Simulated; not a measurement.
MgO: In on a Mg site

Level of theory: PBE, collinear spin where a state has unpaired electrons to hold, scalar-relativistic; plane waves to 420 eV (PAW set soft_2), k-mesh 2×2×2 shifted by half a step.

The relaxed host crystal (Kohn–Sham gap 4.46 eV over the whole zone):

```xyz
2
Lattice="0.0000 2.1268 2.1268 2.1268 0.0000 2.1268 2.1268 2.1268 0.0000" Properties=species:S:1:pos:R:3 pbc="T T T"
Mg    0.0000    0.0000    0.0000
O     2.1268    2.1268    2.1268
```

Supercell of 32 atoms, rows of the matrix [[-1,3,-1],[3,-1,-1],[-1,-1,-1]] times the cell vectors; In on a Mg site at (0.000, 0.000, 0.000) in fractions of the cell above. Atoms are relaxed at the host's cell; charged cells sit in a uniform background.

Q: How does the lattice relax around the defect, and where do the electrons go?

A: Distances from the In atom (Å), by shell of the perfect crystal:

```
shell  perfect crystal  charge +1  charge 0
  6 O             2.13       2.17      2.25
```

```tsv
charge	moment of the cell (μB)	moment on In (μB)	gap of the cell on the mesh (eV)	carriers
+1	0.00	0.00	5.13	none in the bands
0	0.50	0.06	0.00	in a band of the host or near its edge
```

On this mesh the host's own supercell has a gap of 5.90 eV.

At charge 0 a carrier lies in a band of the host or at its edge (levels aligned by the semicore states), so it isn't shown to be bound to the defect (semilocal functionals spread carriers too far and can miss a bound one), and no level is taken from that state.

No formation energy is given, since the neutral cell holds a carrier in a band.

Relaxed cell at charge +1:

```
MgO In_Mg charge 1
1.0
     4.2536   -4.2536    4.2536
    -4.2536    4.2536    4.2536
    -4.2536   -4.2536   -4.2536
In Mg O
1 15 16
Direct
  0.2500 0.7500 0.0000
  0.5036 0.7500 0.7464
  0.7500 0.7500 0.5000
  0.9964 0.0036 0.0000
  0.2500 0.0036 0.7464
  0.9964 0.7500 0.2536
  0.7500 0.2500 0.0000
  0.5036 0.0036 0.5071
  0.7571 0.0036 0.2536
  0.9964 0.2429 0.7464
  0.5036 0.4964 0.0000
  0.2500 0.2500 0.5000
  0.7429 0.4964 0.7464
  0.5036 0.2571 0.2536
  0.9964 0.4964 0.4929
  0.2500 0.4964 0.2536
  0.2500 0.0047 0.2547
  0.5047 0.0047 0.0000
  0.7500 0.0000 0.7500
  0.0000 0.2500 0.2500
  0.2500 0.2500 0.0000
  0.0000 0.0000 0.5000
  0.7500 0.5000 0.2500
  0.5000 0.2500 0.7500
  0.7500 0.2500 0.5000
  0.9953 0.4953 0.0000
  0.5047 0.7500 0.2547
  0.2500 0.4953 0.7453
  0.7500 0.7500 0.0000
  0.5000 0.5000 0.5000
  0.9953 0.7500 0.7453
  0.2500 0.7500 0.5000
```

Caveats: semilocal functionals make gaps too small, which shifts levels too; small supercell, so energies and levels can be off by tenths of an eV; the atoms kept the symmetry of the start, so a distorted state could lie lower.

Cost: 6 of the runs behind this took 0.51 to 12 s of wall time each (median 2.7 s), on 8 threads of Arm Neoverse V2. Of these: PBE cell relaxation (2 atoms), 1.5 s; PBE single point (32 atoms), 1.6 s; PBE phonon run, 3.7 s; PBE relaxation (2 runs, 32 atoms), 6.4 to 12 s each. Launch command: `dft run input.yaml --threads 8 --pin off --max-ram 16384MiB --backend cpu --events-out ev --progress --plain --runs-dir out`. This isn't a like-for-like benchmark. The machines were shared, so the times are rough. The program was a development build.
